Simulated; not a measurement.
# ZrO2 (Pca2_1): further runs

The runs below take ZrO2 through relaxation of cell and atoms, single point, with BLYP+D3(BJ), PBE.

Everything below comes from runs of the program. Logs are shortened: lines on timing, memory, paths and dates and some standing lists are left out, and cuts for length are marked.

### Step 1. The structure

The structure is orthorhombic, space group Pca2_1 (No. 29). The conventional cell has a = 5.260 Å, b = 5.068 Å, c = 5.077 Å, α = 90.00°, β = 90.00°, γ = 90.00°. Zr (site symmetry 1) has 7 O at 2.05 to 2.26 Å as nearest neighbours. O (site symmetry 1) is surrounded by 4 Zr at 2.11 to 2.26 Å. O (site symmetry 1) has 3 Zr at 2.05 to 2.15 Å as nearest neighbours.

Measurements of this composition are mostly on another form, of space group No. 14.

### Step 2. Relaxation of cell and atoms, BLYP+D3(BJ)

Input file input.yaml:

```yaml
crystal:
  lattice:
    - [5.26, 0.0, 0.0]
    - [0.0, 5.068, 0.0]
    - [0.0, 0.0, 5.077]
  atoms:
    - { symbol: Zr, position: [0.53, 0.733, 0.25] }
    - { symbol: Zr, position: [0.47, 0.267, 0.75] }
    - { symbol: Zr, position: [0.03, 0.267, 0.25] }
    - { symbol: Zr, position: [0.97, 0.733, 0.75] }
    - { symbol: O, position: [0.729, 0.463, 0.5] }
    - { symbol: O, position: [0.271, 0.537, 0.0] }
    - { symbol: O, position: [0.229, 0.537, 0.5] }
    - { symbol: O, position: [0.771, 0.463, 0.0] }
    - { symbol: O, position: [0.861, 0.932, 0.394] }
    - { symbol: O, position: [0.139, 0.068, 0.894] }
    - { symbol: O, position: [0.361, 0.068, 0.394] }
    - { symbol: O, position: [0.639, 0.932, 0.894] }
hamiltonian:
  xc: blyp
  pseudopotentials: { kind: paw }
  dispersion: d3bj
kpoints:
  mp_grid: { grid: [5, 5, 5] }
scf:
  occupations: { method: fermi_dirac, width: 0.05 }
output:
  forces: true
  stress: true
  eigenvalues: true
relax:
  f_tol: 0.01
  max_steps: 40
  cell: { stress_tol: 0.05 }
```

Potentials or basis: built-in PAW.

The run is started by

```console
> dft run input.yaml --threads 4 --pin off --max-ram 11264MiB --backend cpu --events-out ev --progress --plain --runs-dir out
```

Output:

```text
Warning: RAYON_NUM_THREADS=4 ignored (pool sized by the plan → 4); use --threads N
Engine: dft, aarch64-unknown-linux-gnu
Pseudopotentials: kind: paw
Pseudopotential: Zr, paw, valence charge 12, recommended cutoff 420 eV (normal), Zr.paw
Pseudopotential: O, paw, valence charge 6, recommended cutoff 420 eV (normal), O.paw
Functional definition: BLYP
  parameter beta = 0.0042
  parameter a = 0.04918
  parameter b = 0.132
  parameter c = 0.2533
  parameter d = 0.349
  exchange = b88_x(beta = beta)
  correlation = lyp_c(a = a, b = b, c = c, d = d)
Crystal: 12 atoms, lattice volume = 135.341 Å³
Basis set: ecut = 420 eV, 2629 PW (Γ), exchange–correlation on 72×72×72 points (8 copies of the dense FFT grid, shifted against one another)
Bands: 60, of which v1, the nominal top of the filled ones, is band 48 counted from 1 (47 counted from 0)
Symmetry: 4 space group operations
Space group: Pca21 (ITA 29), of the structure as read, at distance tolerance 5.1e-5 Å
k-points: 27 of 125 (time reversal used)
Non-local potential: Zr, projectors of the file, l = 0: 3, l = 1: 2, l = 2: 2, l = 3: 2
Non-local potential: O, projectors of the file, l = 0: 2, l = 1: 2, l = 2: 1
PAW form: soft (Blöchl's): semilocal exchange-correlation on the pseudo side does not see the compensation charge
PAW frozen core: Zr, regenerated for the run's functional, and the local potential with it (the file was generated under x = pbe(κ = 0.804, μ = 0.2195149727645171), c = pbe(β = 0.06672455060314922))
PAW frozen core: O, regenerated for the run's functional, and the local potential with it (the file was generated under x = pbe(κ = 0.804, μ = 0.2195149727645171), c = pbe(β = 0.06672455060314922))
[... 129 lines left out ...]
  E_closure    = 0.000000  (closes the sum)
  Σ components = -21370.346204   (vs F -21370.346204, Δ=0.00e0)
--- Forces (eV/Å), atoms counted from 1 ---
  atom   1  Zr    -0.00020807    -0.00044742    -0.00005713
  atom   2  Zr     0.00020807     0.00044742    -0.00005713
  atom   3  Zr    -0.00020807     0.00044742    -0.00005713
  atom   4  Zr     0.00020807    -0.00044742    -0.00005713
  atom   5  O     -0.00041373    -0.00049846    -0.00056505
  atom   6  O      0.00041373     0.00049846    -0.00056505
  atom   7  O     -0.00041373     0.00049846    -0.00056505
  atom   8  O      0.00041373    -0.00049846    -0.00056505
  atom   9  O      0.00006628    -0.00086551     0.00062812
  atom  10  O     -0.00006628     0.00086551     0.00062812
  atom  11  O      0.00006628     0.00086551     0.00062812
  atom  12  O     -0.00006628    -0.00086551     0.00062812
  max |Σ_I F_I| component: 2.38e-5 eV/Å
--- Stress (GPa, compression-positive) ---
        0.010998       0.000000       0.000000
        0.000000       0.000520       0.000000
        0.000000       0.000000       0.009228
  P = ⅓ Tr σ = 0.0069 GPa (0.069 kbar)
--- Band table (eV; the first three rows and the last of 27) ---
  k-point 0: bands = ["-36.4204", "-36.3655", "-36.3640", "-36.3608", "-14.9209", "-14.9187", "-14.8973", "-14.5345", "-14.4632", "-14.4362", "-14.4315", "-14.4017", "-14.3870", "-14.2713", "-14.2533", "-14.2466", "-6.2406", "-5.1791", "-5.0120", "-5.0036", "-4.3444", "-4.3255", "-4.2805", "-4.0961", "6.3211", "6.4388", "6.5383", "6.8825", "7.0823", "7.1218", "8.4054", "8.4470", "8.5139", "8.6177", "8.9633", "9.0903", "9.3560", "9.4078", "9.4968", "9.8439", "9.8861", "10.1873", "10.3034", "10.4153", "10.5868", "11.0788", "11.2015", "11.3264", "15.7425", "15.7447", "15.9334", "16.2256", "16.2552", "16.5588", "16.7015", "17.0063", "17.1789", "17.6397", "17.6553", "17.7416"]
  k-point 1: bands = ["-36.4147", "-36.3665", "-36.3653", "-36.3641", "-14.8778", "-14.8708", "-14.8691", "-14.5768", "-14.4748", "-14.4534", "-14.4464", "-14.4020", "-14.3640", "-14.3029", "-14.2864", "-14.2672", "-6.0774", "-5.1551", "-5.0202", "-4.9859", "-4.4575", "-4.3207", "-4.2856", "-4.1624", "6.4430", "6.4915", "6.7168", "6.9716", "7.1648", "7.4840", "8.1583", "8.2224", "8.4371", "8.5967", "8.7456", "9.1600", "9.2261", "9.3057", "9.3897", "9.8735", "9.9981", "10.0792", "10.3145", "10.4611", "10.4949", "11.0235", "11.1459", "11.2331", "15.5333", "15.7531", "15.9163", "16.1572", "16.3974", "16.6368", "16.6987", "16.7512", "17.3773", "17.7646", "17.7725", "17.7903"]
  k-point 2: bands = ["-36.3998", "-36.3814", "-36.3649", "-36.3644", "-14.7912", "-14.7749", "-14.7500", "-14.6823", "-14.5714", "-14.5024", "-14.4324", "-14.4295", "-14.3493", "-14.3334", "-14.3222", "-14.3001", "-5.6582", "-5.1800", "-5.1000", "-5.0486", "-4.5092", "-4.3332", "-4.3102", "-4.2977", "6.5487", "6.7711", "7.2256", "7.2950", "7.6076", "7.7101", "7.7888", "7.7977", "7.9729", "8.6311", "8.6734", "8.8287", "9.1176", "9.3754", "9.4424", "9.4757", "9.4963", "9.9124", "10.4182", "10.5020", "10.8652", "11.0078", "11.0672", "11.0962", "15.3483", "15.5422", "15.8210", "15.9690", "16.6557", "16.7197", "16.7239", "16.7706", "17.6720", "17.7697", "17.8404", "17.8487"]
  k-point 26: bands = ["-36.3839", "-36.3787", "-36.3748", "-36.3728", "-14.8949", "-14.8780", "-14.8592", "-14.8300", "-14.4139", "-14.3893", "-14.3633", "-14.3489", "-14.3297", "-14.3163", "-14.3021", "-14.2924", "-5.4524", "-5.3434", "-5.2787", "-5.2500", "-4.3498", "-4.2919", "-4.2815", "-4.2065", "7.1195", "7.3055", "7.3611", "7.4066", "7.5235", "7.5690", "7.6825", "7.8194", "8.4646", "8.6838", "8.8273", "8.8792", "9.1471", "9.2565", "9.3924", "9.6333", "9.7788", "9.8817", "9.9105", "10.0936", "10.3585", "10.5606", "10.6085", "10.7655", "15.2810", "15.5321", "15.5395", "15.7690", "16.2391", "16.3888", "16.4969", "16.6780", "17.1072", "17.3799", "17.4718", "17.7777"]
--- Relaxed structure (7 steps of the walk, 7 accepted, 2 SCFs on fresh bases) ---
  F+E_penalty+E_count = -21370.34620431 eV   max|allowed force component| = 8.655e-4 eV/Å   (the final SCF, on the basis selected at the relaxed cell)
  cell:  # Å, volume = 137.6665 Å³
    - [5.30029329315839, 0.0, 0.0]
    - [0.0, 5.082684373999796, 0.0]
    - [0.0, 0.0, 5.110169687051339]
  atoms:
    - { symbol: Zr, position: [0.5308412973737959, 0.7335008817173578, 0.2520538141893909] }
    - { symbol: Zr, position: [0.4691587026262042, 0.2664991182826423, 0.752053814189391] }
    - { symbol: Zr, position: [0.03084129737379593, 0.2664991182826423, 0.2520538141893909] }
    - { symbol: Zr, position: [0.9691587026262042, 0.7335008817173578, 0.752053814189391] }
    - { symbol: O, position: [0.7306900186722327, 0.4615423003642808, 0.5003405219142647] }
    - { symbol: O, position: [0.2693099813277674, 0.5384576996357194, 0.00034052191426468586] }
    - { symbol: O, position: [0.23069001867223263, 0.5384576996357194, 0.5003405219142647] }
    - { symbol: O, position: [0.7693099813277676, 0.4615423003642808, 0.00034052191426468586] }
    - { symbol: O, position: [0.8668719838448399, 0.9312329508435039, 0.39160566389634444] }
    - { symbol: O, position: [0.13312801615516043, 0.06876704915649641, 0.8916056638963445] }
    - { symbol: O, position: [0.36687198384483954, 0.06876704915649641, 0.39160566389634444] }
    - { symbol: O, position: [0.6331280161551605, 0.9312329508435039, 0.8916056638963445] }
```

Run time: 62 s. Hardware: 4 threads of Arm Neoverse V1, shared host; peak memory 0.57 GiB.

What came out:

```
Free energy                            : -21370.3462 eV
Relaxed volume                         : 11.47 Å³/atom
Relaxed cell                           : a = 5.300 Å, b = 5.083 Å, c = 5.110 Å, α = 90.00°, β = 90.00°, γ = 90.00°
Space group after relaxing (to 0.05 Å) : Pca2_1 (No. 29)
Energy gained by relaxing              : 4.3 meV/atom
Ionic steps                            : 9
Pressure after relaxing                : 0.0 GPa
Band gap on the k mesh                 : 3.92 eV, indirect (least direct gap 4.08 eV)
```

Step by step:
| step | energy change (eV) | largest force (eV/Å) | volume (Å³) |
| --- | --- | --- | --- |
| 1 | 0.0000 | 0.2715 | 135.34 |
| 2 | -0.0282 | 0.1086 | 138.29 |
| 3 | -0.0349 | 0.0935 | 137.84 |
| 4 | -0.0374 | 0.0918 | 137.44 |
| 5 | -0.0392 | 0.0243 | 137.48 |
| 6 | -0.0390 | 0.0037 | 137.56 |
| 7 | -0.0515 | 0.0039 | 137.56 |
| 8 | -0.0510 | 0.0011 | 137.67 |
| 9 | -0.0516 | 0.0011 | 137.67 |

Final structure:
```xyz
12
Lattice="5.3003 0.0000 0.0000 0.0000 5.0827 0.0000 0.0000 0.0000 5.1102" Properties=species:S:1:pos:R:3 pbc="T T T"
Zr    2.8136    3.7282    1.2880
Zr    2.4867    1.3545    3.8431
Zr    0.1635    1.3545    1.2880
Zr    5.1368    3.7282    3.8431
O     3.8729    2.3459    2.5568
O     1.4274    2.7368    0.0017
O     1.2227    2.7368    2.5568
O     4.0776    2.3459    0.0017
O     4.5947    4.7332    2.0012
O     0.7056    0.3495    4.5563
O     1.9445    0.3495    2.0012
O     3.3558    4.7332    4.5563
```

Caveat: odd divisions of the mesh miss points on the zone boundary, where band edges often lie, so the gap on the mesh can be too wide; the plane-wave basis is chosen anew once the cell has moved, so the energies of steps on either side of that aren't comparable; the pressure holds a Pulay correction of +0.8 GPa for the finite cutoff; the PAW data sets come from PBE, with cores solved anew for the run's functional, which leaves a small shift of forces and pressure. Zero-point motion and thermal expansion aren't in these numbers.

### Step 3. Single point, PBE

Edit input.yaml of step 2 so:

```diff
@@ -19,7 +19,6 @@
 hamiltonian:
-  xc: blyp
+  xc: pbe
   pseudopotentials: { kind: paw }
-  dispersion: d3bj
 kpoints:
-  mp_grid: { grid: [5, 5, 5] }
+  mp_grid: { grid: [4, 4, 4] }
 scf:
@@ -30,5 +29 @@
   eigenvalues: true
-relax:
-  f_tol: 0.01
-  max_steps: 40
-  cell: { stress_tol: 0.05 }
```

Potentials or basis: built-in PAW.

The run is started by

```console
> dft run input.yaml --threads 4 --pin off --max-ram 11264MiB --backend cpu --events-out ev --progress --plain --runs-dir out
```

Output:

```text
Warning: RAYON_NUM_THREADS=4 ignored (pool sized by the plan → 4); use --threads N
Engine: dft, aarch64-unknown-linux-gnu
Pseudopotentials: kind: paw
Pseudopotential: Zr, paw, valence charge 12, recommended cutoff 420 eV (normal), Zr.paw
Pseudopotential: O, paw, valence charge 6, recommended cutoff 420 eV (normal), O.paw
Functional definition: PBE
  parameter kappa = 0.804
  parameter beta = 0.06672455060314922
  exchange = pbe_x(kappa = kappa, mu = beta*pi^2/3)
  correlation = pbe_c(beta = beta)
Crystal: 12 atoms, lattice volume = 135.341 Å³
Basis set: ecut = 420 eV, 2629 PW (Γ), exchange–correlation on 72×72×72 points (8 copies of the dense FFT grid, shifted against one another)
Bands: 60, of which v1, the nominal top of the filled ones, is band 48 counted from 1 (47 counted from 0)
Symmetry: 4 space group operations
Space group: Pca21 (ITA 29), of the structure as read, at distance tolerance 5.1e-5 Å
k-points: 27 of 64 (time reversal used)
Non-local potential: Zr, projectors of the file, l = 0: 3, l = 1: 2, l = 2: 2, l = 3: 2
Non-local potential: O, projectors of the file, l = 0: 2, l = 1: 2, l = 2: 1
PAW form: soft (Blöchl's): semilocal exchange-correlation on the pseudo side does not see the compensation charge
PAW one-centre angular grid: Zr, 590 points (default); XC on 64 Gauss nodes
PAW one-centre angular grid: O, 110 points (default); XC on 64 Gauss nodes
Initial density: superposition of atomic densities (neutral atoms: chi_scale 0, normalization atom), corrected by the library's trained network
Initial wavefunctions: pseudopotential atomic-orbital guess
Functional: x = pbe(κ = 0.804, μ = 0.2195149727645171), c = pbe(β = 0.06672455060314922)
SCF iter   1: F=—  HF=-21295.763870 eV  |F-HF|=—  |Δ(HF+E_count)|=         —  Δρ=4.31e-3  dr2=2.10e-2  ethr=1.77e-3  ⟨swp⟩=5.2  Hψ=6215  notcnv=0  defer=1
preconditioner: auto → Resta (q_TF=auto, 2.577 Å⁻¹)  ε∞=4.2  [insulator: Δε(μ)=3.931 eV  Ē_g=16.701 eV  σ=0.050 eV  W_gap=1.00  n_scr=32 (ndim 8)  ℏωp=29.9 eV  f_vac=0.004  D(μ)=0.00/eV (n_scr^D=0)  ε∞_Penn≈4.2]
SCF iter   2: F=—  HF=-21295.760822 eV  |F-HF|=—  |Δ(HF+E_count)|=   3.05e-3  Δρ=2.24e-3  dr2=2.50e-3  ethr=2.19e-5  ⟨swp⟩=2.0  Hψ=3093  notcnv=0  defer=18
SCF iter   3: F=—  HF=-21295.761058 eV  |F-HF|=—  |Δ(HF+E_count)|=   2.36e-4  Δρ=1.07e-3  dr2=7.91e-4  ethr=2.60e-6  ⟨swp⟩=2.1  Hψ=2238  notcnv=0  defer=2
automatic band count: iteration 3 solves 58 bands in place of 60: the levels show a gap, and the empty bands left out lie too high to hold charge; the band table lists the bands solved (type scf.n_extra_bands for more)
SCF iter   4: F=—  HF=-21295.761311 eV  |F-HF|=—  |Δ(HF+E_count)|=   2.54e-4  Δρ=4.80e-4  dr2=1.60e-4  ethr=8.24e-7  ⟨swp⟩=2.0  Hψ=2572  notcnv=0  defer=2
SCF iter   5: F=—  HF=-21295.761361 eV  |F-HF|=—  |Δ(HF+E_count)|=   5.00e-5  Δρ=1.04e-4  dr2=8.66e-6  ethr=1.67e-7  ⟨swp⟩=2.0  Hψ=2124  notcnv=0  defer=2
SCF iter   6: F=—  HF=-21295.761226 eV  |F-HF|=—  |Δ(HF+E_count)|=   1.35e-4  Δρ=2.08e-5  dr2=4.46e-7  ethr=9.03e-9  ⟨swp⟩=2.7  Hψ=2650  notcnv=0  defer=2
SCF iter   7: F=-21295.761226 eV  HF=-21295.761226 eV  |F-HF|=1.29e-8  |Δ(HF+E_count)|=  5.09e-11  Δρ=3.73e-6  dr2=9.18e-9  ethr=1.04e-10  ⟨swp⟩=9.1  Hψ=6264  notcnv=0
SCF 1 converged in 7 iterations: F = -21295.761226 eV  dr2 = 9.18e-9
SCF converged after 7 iterations
Free energy (F): -21295.761226 eV
Harris-Foulkes:  -21295.761226 eV  (|F-HF|=1.29e-8)
Internal energy: -21295.761226 eV  (E = F + TS)
E sigma→0 (E₀):  -21295.761226 eV
Fermi energy:    13.204749 eV
--- Per-component energies (eV) ---
  E_band       = -295.617042
  E_kinetic    = 2753.585139
  E_local      = -4732.645653  (includes V_loc(G=0)·N_el)
  E_nonlocal   = 685.908517
  E_hartree    = 1564.951449
  E_xc         = -1248.129758
  E_vxc        = -1531.633276  (∫ρ·V_xc dr)
  E_paw        = -13076.176213  (= ΣΔE_a)
  E_vpaw       = -600.754738  (= ΣTr[D̂ρ^β])
  E_aug_tail   = 0.019881  (compensation charges beyond the density's cutoff)
  E_ewald      = -7243.274588
  E_smearing   = -0.000000  (= −TS)
  E_closure    = 0.000000  (closes the sum)
  Σ components = -21295.761226   (vs F -21295.761226, Δ=0.00e0)
--- Forces (eV/Å), atoms counted from 1 ---
  atom   1  Zr     0.00426983     0.18059578     0.15150750
  atom   2  Zr    -0.00426983    -0.18059578     0.15150750
  atom   3  Zr     0.00426983    -0.18059578     0.15150750
  atom   4  Zr    -0.00426983     0.18059578     0.15150750
  atom   5  O      0.07472645    -0.00064270    -0.11854030
  atom   6  O     -0.07472645     0.00064270    -0.11854030
  atom   7  O      0.07472645     0.00064270    -0.11854030
  atom   8  O     -0.07472645    -0.00064270    -0.11854030
  atom   9  O      0.19087978     0.12606949    -0.03295447
  atom  10  O     -0.19087978    -0.12606949    -0.03295447
  atom  11  O      0.19087978    -0.12606949    -0.03295447
  atom  12  O     -0.19087978     0.12606949    -0.03295447
  max |Σ_I F_I| component: 5.09e-5 eV/Å
--- Stress (GPa, compression-positive) ---
        6.696634       0.000000       0.000000
        0.000000       5.376820       0.000000
        0.000000       0.000000       6.460195
  P = ⅓ Tr σ = 6.1779 GPa (61.779 kbar)
--- Band table (eV; the first three rows and the last of 27) ---
  k-point 0: bands = ["-36.3172", "-36.2550", "-36.2538", "-36.2500", "-14.9393", "-14.9305", "-14.9157", "-14.4939", "-14.4193", "-14.3970", "-14.3808", "-14.3605", "-14.3370", "-14.2095", "-14.1926", "-14.1813", "-6.4863", "-5.3830", "-5.2484", "-5.2322", "-4.4482", "-4.4431", "-4.4041", "-4.2124", "6.0474", "6.1643", "6.2773", "6.6287", "6.8169", "6.8640", "8.2872", "8.2955", "8.3937", "8.5092", "8.8117", "8.9276", "9.2596", "9.2632", "9.3881", "9.7431", "9.9091", "10.0639", "10.1767", "10.3534", "10.5008", "10.9907", "11.1509", "11.2907", "15.6849", "15.7233", "15.9244", "16.2308", "16.2615", "16.4693", "16.7172", "16.9998", "17.2028", "17.5901"]
  k-point 1: bands = ["-36.3074", "-36.2598", "-36.2548", "-36.2540", "-14.8657", "-14.8613", "-14.8550", "-14.5749", "-14.4555", "-14.4045", "-14.3964", "-14.3715", "-14.3088", "-14.2671", "-14.2338", "-14.2159", "-6.2174", "-5.3474", "-5.2521", "-5.2020", "-4.6232", "-4.4446", "-4.4151", "-4.3259", "6.1781", "6.3214", "6.6082", "6.7659", "6.9656", "7.3975", "7.8820", "7.9330", "8.2006", "8.5005", "8.5218", "9.0094", "9.0783", "9.1318", "9.3121", "9.6401", "9.7889", "10.0174", "10.2113", "10.4172", "10.5066", "10.9398", "11.0713", "11.1583", "15.4540", "15.6933", "15.7978", "16.0738", "16.4869", "16.6134", "16.7099", "16.7453", "17.4931", "17.7987"]
  k-point 2: bands = ["-36.2836", "-36.2836", "-36.2544", "-36.2544", "-14.7342", "-14.7342", "-14.7247", "-14.7247", "-14.5444", "-14.5444", "-14.3804", "-14.3804", "-14.2833", "-14.2833", "-14.2643", "-14.2643", "-5.5978", "-5.5978", "-5.2832", "-5.2832", "-4.5836", "-4.5836", "-4.4343", "-4.4343", "6.4541", "6.4541", "7.2786", "7.2786", "7.2881", "7.2881", "7.6279", "7.6279", "7.9003", "7.9003", "8.8347", "8.8347", "8.8620", "8.8620", "9.3475", "9.3475", "9.6275", "9.6275", "10.4038", "10.4038", "10.8978", "10.8978", "11.0245", "11.0245", "15.3463", "15.3463", "15.8243", "15.8243", "16.7193", "16.7193", "16.7809", "16.7809", "17.7759", "17.7759"]
  k-point 26: bands = ["-36.2689", "-36.2689", "-36.2689", "-36.2689", "-14.9065", "-14.9065", "-14.9065", "-14.9065", "-14.2954", "-14.2954", "-14.2954", "-14.2954", "-14.2486", "-14.2486", "-14.2486", "-14.2486", "-5.6144", "-5.6144", "-5.6144", "-5.6144", "-4.3439", "-4.3439", "-4.3439", "-4.3439", "7.1756", "7.1756", "7.1756", "7.1756", "7.3859", "7.3859", "7.3859", "7.3859", "8.5622", "8.5622", "8.5622", "8.5622", "9.2302", "9.2302", "9.2302", "9.2302", "9.8271", "9.8271", "9.8271", "9.8271", "10.4513", "10.4513", "10.4513", "10.4513", "15.3737", "15.3737", "15.3737", "15.3737", "16.3827", "16.3827", "16.3827", "16.3827", "17.4003", "17.4003"]
```

Wall time 5.2 s (4 threads of Arm Neoverse V1, shared host); peak memory 0.51 GiB.

Results:

```
Free energy            : -21295.7612 eV
Pressure               : 6.2 GPa
Largest force          : 0.236 eV/Å
Band gap on the k mesh : 3.88 eV, indirect (least direct gap 4.01 eV)
```

Forces in eV/Å, atoms in the order of the input:
```
Zr   0.004  0.181  0.152
Zr  -0.004 -0.181  0.152
Zr   0.004 -0.181  0.152
Zr  -0.004  0.181  0.152
O    0.075 -0.001 -0.119
O   -0.075  0.001 -0.119
O    0.075  0.001 -0.119
O   -0.075 -0.001 -0.119
O    0.191  0.126 -0.033
O   -0.191 -0.126 -0.033
O    0.191 -0.126 -0.033
O   -0.191  0.126 -0.033
```

Levels at points of the mesh, in eV from the valence-band top:
```
              k point  band 44  band 45  band 46  band 47  band 48  band 49  band 50  band 51  band 52  band 53
   (0.00, 0.00, 0.00)    -0.94    -0.79    -0.30    -0.14     0.00     4.39     4.43     4.63     4.94     4.97
  (0.00, 0.00, -0.50)    -0.89    -0.39    -0.39    -0.27    -0.27     4.06     4.06     4.53     4.53     5.43
  (0.00, -0.50, 0.00)    -0.84    -0.76    -0.42    -0.18    -0.13     3.88     4.32     4.44     4.92     5.04
 (0.00, -0.50, -0.50)    -1.47    -0.96    -0.96    -0.38    -0.38     3.98     3.98     4.27     4.27     5.26
  (-0.50, 0.00, 0.00)    -0.82    -0.68    -0.68    -0.44    -0.44     4.56     4.56     4.93     4.93     5.07
 (-0.50, 0.00, -0.50)    -1.38    -0.72    -0.72    -0.72    -0.72     4.51     4.51     4.51     4.51     5.43
 (-0.50, -0.50, 0.00)    -1.00    -0.75    -0.75    -0.50    -0.50     4.22     4.22     4.46     4.46     4.96
(-0.50, -0.50, -0.50)    -1.46    -0.84    -0.84    -0.84    -0.84     4.08     4.08     4.08     4.08     5.09
```

Caveat: the pressure holds a Pulay correction of +0.7 GPa for the finite cutoff.
